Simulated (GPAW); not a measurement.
Crystal: InAs.

```
CELL_PARAMETERS angstrom
4.31140 0.00000 0.00000
-2.15570 3.73378 0.00000
0.00000 0.00000 7.08879
ATOMIC_POSITIONS crystal
In 0.33333 0.66667 0.00059
In 0.66667 0.33333 0.50059
As 0.33333 0.66667 0.37491
As 0.66667 0.33333 0.87491
```

Measurements of this composition are mostly on another form, of space group No. 216.

Base run:

* Program: GPAW 26.7.0
* Functional: PBE
* Potentials or basis: GPAW PAW data sets (gpaw-data 1.2.1)
* Cutoff: 600 eV
* Basis: pw
* k mesh: 7 × 7 × 4
* Occupations: gaussian, width 0.011 eV
* Spin: no spin polarisation

Its results: band gap on the k mesh none (metal or under the smearing width); pressure 1.7 GPa.

**Question.** The run is repeated on the same cell with these changes: functional from PBE to r2SCAN; occupations from gaussian, width 0.011 eV to fermi-dirac, width 0.05 eV. What comes out?

**Answer.** Band gap on the k mesh 0.12 eV, direct; pressure -0.2 GPa.

Caveats: this crystal is a semiconductor, whose small gap the functional closes, so the metal is an error of the method (some runs); the PAW data sets were made with another functional, which shifts forces and pressure a little (some runs); spin-orbit coupling is left out, which moves the levels of the heavy elements (some runs).

Wall times with 4 atoms in the input: PBE single point, 48 s on one thread of Arm Neoverse V2; r2SCAN band structure, 15 min on one thread of Arm Neoverse V1. The times give a sense of scale, and aren't a controlled comparison. The hosts were shared, so the times are rough.
